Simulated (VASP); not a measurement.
The system is NdTe.

```xyz
2
Lattice="0.0000 3.1310 3.1310 3.1310 0.0000 3.1310 3.1310 3.1310 0.0000" Properties=species:S:1:pos:R:3 pbc="T T T"
Nd    0.0000    0.0000    0.0000
Te    3.1310    3.1310    3.1310
```

* Program: VASP 6.6.1
* Task: relaxation of cell and atoms
* Functional: TPSS
* Potentials or basis: VASP PAW PBE potentials, release 64 (Nd, Te)
* Cutoff: 600 eV
* k mesh: 7 × 7 × 7
* Occupations: gaussian, width 0.05 eV
* Spin: collinear spin, ferromagnetic start
* Starting moments: [3.0, 0.0] μB

At the start: pressure 3.9 GPa; volume 30.69 Å³/atom.

Question: How do energy, volume and symmetry change on relaxing?

Answer: Over 3 steps the energy falls by 26.1 meV/atom and the volume is 32.99 Å³/atom (+7.5 %); space group Fm-3m (No. 225, to 0.05 Å); moment 3.70 μB per cell.

The path:
```csv
step,energy change (eV),largest force (eV/Å),pressure (GPa),volume (Å³)
1,0.0000,0.0000,3.87,61.39
2,-0.0419,0.0000,-1.43,68.22
3,-0.0521,0.0000,0.02,65.98
```

Final structure:
```
Nd Te
1.0
     0.00000    3.20717    3.20717
     3.20717    0.00000    3.20717
     3.20717    3.20717    0.00000
Nd Te
1 1
Direct
  0.00000 0.00000 0.00000
  0.50000 0.50000 0.50000
```

Caveat: the magnetic or orbital state may not be the lowest; the PAW data sets were made with another functional, which shifts forces and pressure a little; without U or exact exchange the f levels are misplaced, which can close gaps and shift moments and volumes.

Run time: the TPSS cell relaxation behind this (2 atoms in its input) took 24 min of wall time on one MPI rank of Intel Xeon Platinum 8175M (Skylake/Cascade Lake). Launch command: `mpirun -np 1 vasp_std > vasp.out`. The host was shared with other jobs.
